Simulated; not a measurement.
Runs of the program on TiS. The structure is hexagonal, space group P-6m2 (No. 187). Conventional cell: a = 3.267 Å, b = 3.267 Å, c = 3.217 Å, α = 90.00°, β = 90.00°, γ = 120.00°. Around Ti (site symmetry -6m2) lie 6 S at 2.48 Å. S (site symmetry -6m2) is surrounded by 6 Ti at 2.48 Å. The cell comes from a database or a generator and needn't be the stable form of this composition.

| task | level | potentials or basis | k mesh | cutoff (eV) | smearing | basis error allowed | mesh quality | gap on the mesh (eV) | pressure (GPa) |
| --- | --- | --- | --- | --- | --- | --- | --- | --- | --- |
| elastic constants | PBE | all-electron LAPW, scalar-relativistic | 7 × 7 × 6 | 239 | fermi-dirac 0.05 eV | 0.002 eV/atom | coarse | none | (a) |
| phonons | PBE | all-electron LAPW, scalar-relativistic | 9 × 9 × 8 | 239 | fermi-dirac 0.05 eV | 0.002 eV/atom | not flagged | none | - |
| single point | PBE | all-electron LAPW, scalar-relativistic | 5 × 5 × 5 | 225 | fermi-dirac 0.04 eV | 0.002 eV/atom | coarse | none | 0.4 |
| phonons | PBEsol | all-electron PAW datasets made for the crystal | 9 × 9 × 8 | 320 | fermi-dirac 0.05 eV | - | not flagged | none | - |

Alike in all rows: no spin polarisation; cell as given.

Question: Estimate the missing entries.

Answer: (a) 0.2.

Caveats: some runs use coarse meshes; a metal's response needs a denser mesh (some runs); the k mesh is thin for a metal, which can move the energy by tens of meV per atom (some runs); elastic constants of metals need much finer meshes, so these are rough (some runs).

A gap of «none» marks a metal or a gap under the smearing width.

The runs don't all hold the same shells in valence.

Wall time of the runs: PBE single point (2 atoms), 6.9 s; PBEsol phonon run, 2.5 min; PBE phonon run, 3.2 min; PBE elastic-constant run (2 atoms), 4.5 min. They ran on one thread of Intel Xeon at 2.5 GHz (Skylake/Cascade Lake). Launch command: `dft run input.yaml --threads 1 --pin off --max-ram 3072MiB --backend cpu --events-out ev --progress --plain --runs-dir out`. The times give a sense of scale, and aren't a controlled comparison. The hosts were shared, so the times are rough. The program was a development build.
